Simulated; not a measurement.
LuSe:

```xyz
2
Lattice="0.0000 2.7880 2.7880 2.7880 0.0000 2.7880 2.7880 2.7880 0.0000" Properties=species:S:1:pos:R:3 pbc="T T T"
Lu    0.0000    0.0000    0.0000
Se    2.7880    2.7880    2.7880
```

| Item | Value |
| --- | --- |
| Program | unnamed code |
| Task | relaxation of cell and atoms |
| Functional | PBEsol |
| Dispersion | D4 |
| Potentials or basis | built-in PAW |
| Cutoff | 420 eV (not typed: the program's choice for these potentials) |
| k mesh | 8 × 8 × 8 |
| Occupations | fermi-dirac, width 0.05 eV |
| Spin | no spin polarisation |

At the start: volume 21.67 Å³/atom.

Task: How do energy, volume and symmetry change on relaxing?

Result: It ends after 4 steps and the volume is 21.07 Å³/atom (-2.8 %); space group Fm-3m (No. 225, to 0.05 Å).

Step by step:
```tsv
step	energy change (eV)	largest force (eV/Å)	volume (Å³)
1	0.0000	0.0000	43.34
2	-0.0100	0.0000	42.22
3	-0.0101	0.0000	42.14
4	-0.0097	0.0000	42.14
```

Final structure:
```cif
data_structure
_symmetry_space_group_name_H-M 'P 1'
_symmetry_Int_Tables_number 1
_cell_length_a 3.9062
_cell_length_b 3.9062
_cell_length_c 3.9062
_cell_angle_alpha 60.000
_cell_angle_beta 60.000
_cell_angle_gamma 60.000
_cell_volume 42.14
loop_
_atom_site_label
_atom_site_type_symbol
_atom_site_fract_x
_atom_site_fract_y
_atom_site_fract_z
_atom_site_occupancy
Lu1 Lu 0.00000 0.00000 0.00000 1
Se1 Se 0.50000 0.50000 0.50000 1
```

Caveat: the plane-wave basis is chosen anew once the cell has moved, so the energies of steps on either side of that aren't comparable; pairwise dispersion overbinds metals, which lowers pressure and volume; the PAW data sets come from PBE, with cores solved anew for the run's functional, which leaves a small shift of forces and pressure.

Time and hardware: the PBEsol+D4 cell relaxation behind this (2 atoms in its input) took 8.5 s of wall time on 2 threads of Arm Neoverse V1, with a peak memory of 0.36 GiB. Command: `dft run input.yaml --threads 2 --pin off --max-ram 5632MiB --backend cpu --events-out ev --progress --plain --runs-dir out`. The host was shared with other jobs. The program was a development build.
